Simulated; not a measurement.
## ZnNi: strain energy, fitted

ZnNi, P4/mmm, a = 2.713 Å, c = 3.280 Å. The structure is a COD entry; whether it is the stable form wasn't checked. The program: PBE, PAW, 420 eV, Γ-centred 16×16×12 mesh on 2 atoms, Gaussian smearing 0.10 eV; no spin polarisation. Series: biaxial strain in the a-b plane, c and atoms relaxed; x is the strain in per cent. y is the free energy over the unstrained cell, V0 = 12.073 Å³/atom.

```
x (%) y (meV/atom)
 -3.0             ?
 -2.0          3.18
 -1.0          0.74
  0.0          0.00
  1.0          0.77
  2.0          3.01
  3.0          6.20
```

Q: Fit y = c2 x² + c3 x³ to the other rows, turn c2 into a modulus, and predict the missing energy.

A: Least squares on the rows shown. y = 0.7586 x² − 0.02126 x³. In eV per unit strain² c2 is 7.586; M is the biaxial modulus (E = M V0 ε²): 7.586 × 160.2 / (12.073) = 101 GPa. With a term in x⁴ added, the coefficient of x² becomes 0.8062, 6 % more, which shows how far this figure hangs on the form. At x = -3.0 the fit asked for gives 7.40 meV/atom. The run gave 7.79 meV/atom, so the fit is 0.39 meV/atom too low, 5 % of the span of the series, against an rms of 0.07 meV/atom on the fitted rows. The row lies outside the fitted range. With a term in x⁴ added, a fit to the same known rows predicts 6.82 meV/atom, further off still.

Wall time of the runs with 2 atoms in the input, where recorded: PBE single point, 7.3 s; PBE cell relaxation (6 runs), 17 to 23 s each. They ran on one thread (processor not recorded). Each time covers all that its run computed. The program was a development build.
